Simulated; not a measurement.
Input and command of a calculation (plane waves; scalar-relativistic PAW potentials unless the input names others):

```yaml
crystal:
  lattice:
    - [0.0, 2.7096323608, 2.7096323608]
    - [2.7096323608, 0.0, 2.7096323608]
    - [2.7096323608, 2.7096323608, 0.0]
  atoms:
    - { symbol: In, position: [0.0, 0.0, 0.0], spin: 2.0 }
    - { symbol: P, position: [0.5, 0.5, 0.5] }
basis:
  ecutwfc: 420
kpoints:
  mp_grid: { grid: [14, 14, 14] }
hamiltonian:
  xc: lda
scf:
  occupations: { method: fermi_dirac, width: 0.15 }
  max_iter: 80
output:
  forces: true
  eigenvalues: true
  stress: true
relax:
  adjacent_minimum: "off"
  f_tol: 0.001
  max_steps: 60
  cell: { stress_tol: 0.02, p_target: 2.0 }
```

```bash
dft run input.yaml --threads 1 --pin off --max-ram 3072MiB --backend cpu --events-out ev --progress --plain --runs-dir out
```

**Question.** What is wrong with this input?

**Answer.** The program refuses it, because of a moment without spin polarisation (crystal.atoms[0].spin: not typed → 2.0). Without that key it is accepted.

Abridged log:
```
Error: inconsistent input (magnetization.spin_polarized): false but per-atom `spin:`, `per_species`, `initial_magnetization`, `magnetic_field`, or `spin_locking` is set
```